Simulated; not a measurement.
## Cu3P with Cd replacing Cu: a ladder of calculations

Cell of run 1: a cell of Cu3P (space group P6_3cm) built from a measured structure from the Crystallography Open Database (COD), with all atoms left at the host's positions.

Space group P3 (No. 143); a = 6.9986, c = 7.1357 Å, γ = 120.00°.

| site | Wyckoff | site symmetry | x | y | z |
| --- | --- | --- | --- | --- | --- |
| Cu1 | 3d | 1 | 0.7194 | 0.0000 | 0.5765 |
| Cu2 | 3d | 1 | 0.7194 | 0.7194 | 0.0765 |
| Cu7 | 3d | 1 | 0.6239 | 0.0000 | 0.9246 |
| Cu8 | 3d | 1 | 0.6239 | 0.6239 | 0.4246 |
| Cd | 1b | 3.. | 0.3333 | 0.6667 | 0.6998 |
| Cu14 | 1c | 3.. | 0.6667 | 0.3333 | 0.1998 |
| Cu15 | 1c | 3.. | 0.6667 | 0.3333 | 0.6998 |
| Cu16 | 1b | 3.. | 0.3333 | 0.6667 | 0.1998 |
| Cu17 | 1a | 3.. | 0.0000 | 0.0000 | 0.8213 |
| Cu18 | 1a | 3.. | 0.0000 | 0.0000 | 0.3213 |
| P19 | 3d | 1 | 0.6678 | 0.0000 | 0.2500 |
| P20 | 3d | 1 | 0.6678 | 0.6678 | 0.7500 |

One atom of each set is listed.

Relaxed positions (PBE, cell held):

Cu1 (0.7639, 0.9877, 0.5685)
Cu2 (0.6833, 0.7093, 0.0847)
Cu7 (0.6447, 0.0353, 0.9184)
Cu8 (0.6228, 0.5836, 0.4338)
Cd (0.3333, 0.6667, 0.6547)
Cu14 (0.6667, 0.3333, 0.1798)
Cu15 (0.6667, 0.3333, 0.6779)
Cu16 (0.3333, 0.6667, 0.2512)
Cu17 (0.0000, 0.0000, 0.8657)
Cu18 (0.0000, 0.0000, 0.2874)
P19 (0.6682, 0.0030, 0.2444)
P20 (0.6885, 0.6682, 0.7608)

All runs are DFT with the program (plane waves and PAW, scalar-relativistic unless spin–orbit coupling is named, Γ-centred meshes, Fermi–Dirac smearing where given) in this cell, at cell charge +1.

Run 1: PBE, atoms at the host's positions; 420 eV, 3×3×3 k-points, smearing 0.01 eV.
Run 2: PBE, atoms relaxed; 420 eV, 3×3×3 k-points, smearing 0.01 eV.
Run 3: r2SCAN, at the relaxed atoms; 500 eV, 3×3×3 k-points, smearing 0.01 eV.

```
run  Cu7 V_zz (η)  Cu8 V_zz (η)   Cd V_zz (η)  P20 V_zz (η)
  1   1.37 (0.81)  -1.21 (0.89)  16.47 (0.00)  -0.74 (0.75)
  2   1.43 (0.71)  -1.77 (0.39)   8.84 (0.00)   1.42 (0.51)
  3             ?             ?             ?             ?
```

V_zz in 10²¹ V/m²; 4 of the 12 sets of like atoms are followed.

Task: Estimate the row of run 3.

Result: Cu7: 2.16 (0.42); Cu8: -2.70 (0.33); Cd: 10.13 (0.00); P20: 1.51 (0.51). It lies nearest to run 2, from whose tensors on these sites it differs by 1.29 at most (largest principal value of the difference, on Cd). Taken one at a time, the positions of the atoms (as given or relaxed) move the tensors on these sites by up to 7.63 (largest principal value of the change, on Cd), the functional (r2SCAN with its higher cutoff) by 1.29 (Cd). On some sites the largest principal value moves to another axis from run to run, and the sign of V_zz can flip with it. On Cu7 V_xx and V_yy change places between runs (or their axes turn by over 50°), so η hides a larger change.

The defect repeats with the cell of 24 atoms, so it feels its images: sites between two images don't show the values beside a lone defect, and zeros or small values of η there can come from the images' arrangement. Cu and P carry a gradient in the pure host already, so the values there aren't the defect's effect alone. A uniform background compensates the cell's charge. Without spin–orbit coupling (the program notes it for Cd) the gradients can shift by some per cent, and by up to a factor of two, as the program warns. The relaxation keeps the site symmetry 3 of the start, so the impurity can move only along its axis; a distortion that would localise the partly filled state isn't explored. In run 1 the atoms aren't at the calculated equilibrium (largest force 2.2 eV/Å). In runs 1, 2, 3 the defect cell has no gap above 0.1 eV, so the values hang on the smearing and the k-mesh. The run isn't spin-polarised, and a state with spin may lie lower.

Cost: 3 timed runs behind this (inputs of 24 atoms) took 3.1 to 11 min of wall time each, on one thread of Arm Neoverse V1. Launch command: `dft run input.yaml --threads 1 --pin off --max-ram 3072MiB --backend cpu --events-out ev --progress --plain --runs-dir out`. The machines were shared, and the program was a development build.
